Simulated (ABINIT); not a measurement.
# TiAs (P6_3/mmc) in ABINIT: further runs, part 2 of 2

ABINIT 10.8.3 (patched build). The steps go on from the part before.

## 3. Single point, LDA (cell relaxed)

Input file run.abi:

```
pp_dirpath "./"
pseudos "As.upf, Ti.upf"

acell 3*1.0
rprim
     6.7614935910     0.0000000000     0.0000000000
    -3.3807467955     5.8556252162     0.0000000000
     0.0000000000     0.0000000000    11.3505290973
ntypat 2
znucl 33 22
natom 4
typat 1 1 2 2
xred
     0.3333333300     0.6666666700     0.2500000000
     0.6666666700     0.3333333300     0.7500000000
     0.0000000000     0.0000000000     0.0000000000
     0.0000000000     0.0000000000     0.5000000000
chkprim 0
chksymtnons 0
tolsym 1.0e-6

ecut 42.0

kptopt 1
ngkpt 6 6 4
nshiftk 1
shiftk 0.0 0.0 0.0

ixc 7

nband 33
occopt 3
tsmear 0.00183747

nstep 100
tolvrs 1.0e-10

iomode 3
prtwf 0
prtden 0
prteig 0
prtebands 0
prtvol 2
```

Potentials or basis: PseudoDojo NC SR LDA v0.4.1 standard.

Run with:

```
> mpirun --bind-to none -np 4 abinit run.abi > log 2>&1
```

run.abo:

```text
.Version 10.8.3 of ABINIT
 Symmetries : space group P6_3/m m c (#194); Bravais hP (primitive hexag.)
================================================================================
 Values of the parameters that define the memory need of the present run
     intxc =       0    ionmov =       0      iscf =       7    lmnmax =       6
     lnmax =       6     mgfft =      72  mpssoang =       3    mqgrid =    3312
     natom =       4  nloc_mem =       1    nspden =       1   nspinor =       1
    nsppol =       1      nsym =      24    n1xccc =    2501    ntypat =       2
    occopt =       3   xclevel =       1
       mpw =        5858          nfft =      115200          nkpt =          21
================================================================================
================================================================================

--------------------------------------------------------------------------------
------------- Echo of variables that govern the present computation ------------
--------------------------------------------------------------------------------
 -outvars: echo values of preprocessed input variables --------
            acell      1.0000000000E+00  1.0000000000E+00  1.0000000000E+00 Bohr
              amu      7.49215900E+01  4.78800000E+01
          chkprim           0
      chksymtnons           0
             ecut      4.20000000E+01 Hartree
              ixc           7
         kptrlatt        6    0    0      0    6    0      0    0    4
          kptrlen      4.05689615E+01
            natom           4
            nband          33
            ngfft          40      40      72
             nkpt          21
            nstep         100
             nsym          24
           ntypat           2
           occopt           3
           prtden           0
        prtebands           0
           prteig           0
           prtvol           2
            prtwf           0
            rprim      6.7614935910E+00  0.0000000000E+00  0.0000000000E+00
                      -3.3807467955E+00  5.8556252162E+00  0.0000000000E+00
                       0.0000000000E+00  0.0000000000E+00  1.1350529097E+01
          spgroup         194
           tolsym      1.00000000E-06
           tolvrs      1.00000000E-10
           tsmear      1.83747000E-03 Hartree
            typat      1  1  2  2
           xangst      1.0779923312E-15  2.0657756119E+00  1.5016103315E+00
                       1.7890141588E+00  1.0328878060E+00  4.5048309944E+00
                       1.6551705921E-16 -5.7336791202E-17  0.0000000000E+00
                       1.6551705921E-16 -5.7336791202E-17  3.0032206630E+00
            xcart      2.0371102717E-15  3.9037501441E+00  2.8376322743E+00
                       3.3807467955E+00  1.9518750721E+00  8.5128968230E+00
                       3.1278191107E-16 -1.0835083231E-16  0.0000000000E+00
                       3.1278191107E-16 -1.0835083231E-16  5.6752645487E+00
             xred      3.3333333333E-01  6.6666666667E-01  2.5000000000E-01
                       6.6666666667E-01  3.3333333333E-01  7.5000000000E-01
                       3.7007434154E-17 -1.8503717077E-17  0.0000000000E+00
                       3.7007434154E-17 -1.8503717077E-17  5.0000000000E-01
            znucl       33.00000   22.00000

================================================================================

 chkinp: Checking input parameters for consistency.
[... 267 lines left out ...]

 cartesian forces (hartree/bohr) at end:
    1     -0.00000000000000     0.00000000000000    -0.00000000000000
    2     -0.00000000000000     0.00000000000000    -0.00000000000000
    3      0.00000000000000    -0.00000000000000    -0.00000000000000
    4      0.00000000000000    -0.00000000000000    -0.00000000000000
 frms,max,avg= 1.4714850E-27 2.2072275E-27   0.000E+00  0.000E+00  0.000E+00 h/b

 cartesian forces (eV/Angstrom) at end:
    1     -0.00000000000000     0.00000000000000    -0.00000000000000
    2     -0.00000000000000     0.00000000000000    -0.00000000000000
    3      0.00000000000000    -0.00000000000000    -0.00000000000000
    4      0.00000000000000    -0.00000000000000    -0.00000000000000
 frms,max,avg= 7.5666801E-26 1.1350020E-25   0.000E+00  0.000E+00  0.000E+00 e/A
 length scales=  1.000000000000  1.000000000000  1.000000000000 bohr
              =  0.529177210544  0.529177210544  0.529177210544 angstroms
 Fermi (or HOMO) energy (hartree) =   0.32713   Average Vxc (hartree)=  -0.44953
 Eigenvalues (hartree) for nkpt=  21  k points:
 kpt#   1, nband= 33, wtk=  0.00694, kpt=  0.0000  0.0000  0.0000 (reduced coord)
  -1.75144   -1.75028   -0.97581   -0.97581   -0.97551   -0.97551   -0.97480   -0.97480
  -0.97479   -0.97477   -0.97438   -0.97438   -0.89303   -0.89213   -0.89213   -0.89089
  -0.89089   -0.88177   -0.15190   -0.07156    0.10095    0.22417    0.22417    0.27620
   0.32285    0.32285    0.32694    0.32694    0.35740    0.37000    0.37000    0.38714
   0.38714
      occupation numbers for kpt#   1
   2.00000    2.00000    2.00000    2.00000    2.00000    2.00000    2.00000    2.00000
   2.00000    2.00000    2.00000    2.00000    2.00000    2.00000    2.00000    2.00000
   2.00000    2.00000    2.00000    2.00000    2.00000    2.00000    2.00000    2.00000
   1.82237    1.82237    1.05220    1.05220    0.00000    0.00000    0.00000    0.00000
   0.00000
 kpt#   2, nband= 33, wtk=  0.04167, kpt=  0.1667  0.0000  0.0000 (reduced coord)
  -1.75137   -1.75022   -0.97595   -0.97585   -0.97551   -0.97545   -0.97481   -0.97477
  -0.97468   -0.97463   -0.97445   -0.97432   -0.89312   -0.89269   -0.89241   -0.89170
  -0.89097   -0.88156   -0.13823   -0.06987    0.11786    0.20929    0.22687    0.25389
   0.27792    0.28796    0.29569    0.33729    0.36647    0.37034    0.38583    0.39269
[... 220 lines left out ...]
   2.00000    2.00000    2.00000    2.00000    2.00000    2.00000    2.00000    2.00000
   2.00000    2.00000    1.47131    1.47131    0.00000    0.00000    0.00000    0.00000
   0.00000
 kpt#  21, nband= 33, wtk=  0.01389, kpt=  0.3333  0.3333  0.5000 (reduced coord)
  -1.75058   -1.75058   -0.97598   -0.97598   -0.97572   -0.97572   -0.97461   -0.97461
  -0.97440   -0.97440   -0.97427   -0.97427   -0.89415   -0.89415   -0.89371   -0.89371
  -0.88622   -0.88622   -0.06453   -0.06453    0.15173    0.15173    0.18683    0.18683
   0.22466    0.22466    0.33605    0.33605    0.37059    0.37059    0.40342    0.40421
   0.40515
      occupation numbers for kpt#  21
   2.00000    2.00000    2.00000    2.00000    2.00000    2.00000    2.00000    2.00000
   2.00000    2.00000    2.00000    2.00000    2.00000    2.00000    2.00000    2.00000
   2.00000    2.00000    2.00000    2.00000    2.00000    2.00000    2.00000    2.00000
   2.00000    2.00000    0.01549    0.01549    0.00000    0.00000    0.00000    0.00000
   0.00000
 Total charge density [el/Bohr^3]
)     Maximum=    2.3977E+00  at reduced coord.    0.7750    0.4000    0.7639
)Next maximum=    2.3977E+00  at reduced coord.    0.6250    0.4000    0.7639
)     Minimum=    8.0015E-03  at reduced coord.    0.3250    0.6500    0.2500
)Next minimum=    8.0015E-03  at reduced coord.    0.3250    0.6750    0.2500
   Integrated=    5.4000E+01

--- !EnergyTerms
iteration_state     : {dtset: 1, }
comment             : Components of total free energy in Hartree
kinetic             :  1.99382090119951E+02
hartree             :  7.88414187221411E+01
xc                  : -6.42184709867044E+01
Ewald energy        : -2.15198120961233E+02
psp_core            :  1.03083302645282E+01
local_psp           : -2.38850711659643E+02
non_local_psp       : -1.01051600154877E+02
internal            : -3.30787064655837E+02
'-kT*entropy'       : -8.78728610816352E-04
total_energy        : -3.30787943384448E+02
total_energy_eV     : -9.00119849294791E+03
band_energy         : -3.44214759150819E+01
...

 Cartesian components of stress tensor (hartree/bohr^3)
  sigma(1 1)=  4.39032074E-07  sigma(3 2)=  0.00000000E+00
  sigma(2 2)=  4.39040941E-07  sigma(3 1)=  0.00000000E+00
  sigma(3 3)=  4.54231046E-07  sigma(2 1)=  0.00000000E+00

-Cartesian components of stress tensor (GPa)         [Pressure= -1.3066E-02 GPa]
- sigma(1 1)=  1.29167696E-02  sigma(3 2)=  0.00000000E+00
- sigma(2 2)=  1.29170304E-02  sigma(3 1)=  0.00000000E+00
- sigma(3 3)=  1.33639388E-02  sigma(2 1)=  0.00000000E+00

== END DATASET(S) ==============================================================
================================================================================

 -outvars: echo values of variables after computation  --------
            acell      1.0000000000E+00  1.0000000000E+00  1.0000000000E+00 Bohr
           etotal     -3.3078794338E+02
            fcart     -1.2743433974E-27  2.2072275110E-27 -0.0000000000E+00
                      -1.2743433974E-27  2.2072275110E-27 -0.0000000000E+00
                       1.2743433974E-27 -2.2072275110E-27 -0.0000000000E+00
                       1.2743433974E-27 -2.2072275110E-27 -0.0000000000E+00
            rprim      6.7614935910E+00  0.0000000000E+00  0.0000000000E+00
                      -3.3807467955E+00  5.8556252162E+00  0.0000000000E+00
                       0.0000000000E+00  0.0000000000E+00  1.1350529097E+01
           strten      4.3903207448E-07  4.3904094075E-07  4.5423104592E-07
                       0.0000000000E+00  0.0000000000E+00  0.0000000000E+00
           xangst      1.0779923312E-15  2.0657756119E+00  1.5016103315E+00
                       1.7890141588E+00  1.0328878060E+00  4.5048309944E+00
                       1.6551705921E-16 -5.7336791202E-17  0.0000000000E+00
                       1.6551705921E-16 -5.7336791202E-17  3.0032206630E+00
             xred      3.3333333333E-01  6.6666666667E-01  2.5000000000E-01
                       6.6666666667E-01  3.3333333333E-01  7.5000000000E-01
                       3.7007434154E-17 -1.8503717077E-17  0.0000000000E+00
                       3.7007434154E-17 -1.8503717077E-17  5.0000000000E-01
 Calculation completed.
```

What came out:

```yaml
Free_energy: -9001.1985 eV
Pressure: 0.0 GPa
Band_gap_on_the_k_mesh: none (metal or under the smearing width)
Valence_electrons_inside_the_program's_atomic_spheres: As 12.48; Ti 9.57
```

## 4. Single point, LDA

Input file run.abi:

```
# Pseudopotentials
pp_dirpath "./"
pseudos "As.upf, Ti.upf"

# Structure
acell 3.6801875022 3.6801875022 6.02366704 Angstrom
rprim
     1.0000000000     0.0000000000     0.0000000000
    -0.5000000000     0.8660254038     0.0000000000
     0.0000000000     0.0000000000     1.0000000000
ntypat 2
znucl 33 22
natom 4
typat 1 1 2 2
xred
     0.3333333333     0.6666666667     0.2500000000
     0.6666666667     0.3333333333     0.7500000000
     0.0000000000     0.0000000000     0.0000000000
     0.0000000000     0.0000000000     0.5000000000

# Plane-wave basis
ecut 40.0

# k points
kptopt 1
ngkpt 6 6 4
nshiftk 1
shiftk 0.0 0.0 0.0

# Exchange and correlation
ixc 7

# Bands and occupations
nband 33
occopt 3
tsmear 0.00183747

# SCF cycle
nstep 100
tolvrs 1.0e-10

# Output
iomode 3
prtwf 0
prtden 0
prteig 0
prtebands 0
enunit 1
```

Run with:

```
> mpirun --bind-to none -np 4 abinit run.abi > log 2>&1
```

Hardware: 4 MPI ranks of AMD EPYC 9R45 (Zen 5), shared host.

The run converged. Its results:

- Free energy: -9001.1011 eV
- Pressure: -7.0 GPa
- Band gap on the k mesh: none (metal or under the smearing width)
- Valence electrons inside the program's atomic spheres: As 12.43; Ti 9.54

Stress tensor (GPa, compression positive):
```
-7.39  0.00  0.00
 0.00 -7.39  0.00
 0.00  0.00 -6.36
```

Levels at points of the mesh, in eV from the Fermi level:
```csv
k point,band 25,band 26,band 27,band 28,band 29,band 30
"(0.00, 0.00, 0.00)",-0.19,-0.19,-0.03,-0.03,0.83,0.88
"(0.50, 0.00, 0.00)",-2.86,-1.47,-1.35,0.60,1.07,1.08
"(0.00, 0.00, 0.50)",-1.95,-1.95,0.41,0.41,0.41,0.41
"(0.50, 0.00, 0.50)",-2.26,-2.26,-0.27,-0.27,1.23,1.23
```

## 5. The runs side by side

| task | cell | cutoff (eV) | cell freedom (optcell) | optimiser (ionmov) | cutoff smearing ecutsm (Ha) | force stop (Ha/bohr) | gap on the mesh (eV) | pressure (GPa) |
| --- | --- | --- | --- | --- | --- | --- | --- | --- |
| relaxation of cell and atoms | relaxed | 1143 | 2 | 2 | 0.5 | 2e-05 | none | 0.0 |
| single point | cell relaxed | 1143 | - | - | - | - | none | 0.0 |
| single point | as given | 1088 | - | - | - | - | none | -7.0 |

Alike in all rows: level LDA; potentials or basis PseudoDojo NC SR LDA v0.4.1 standard; no spin polarisation; k mesh 6 × 6 × 4; smearing fermi-dirac 0.05 eV.

Total energies depend on the potentials used, so only differences within one code and one set of settings carry meaning.
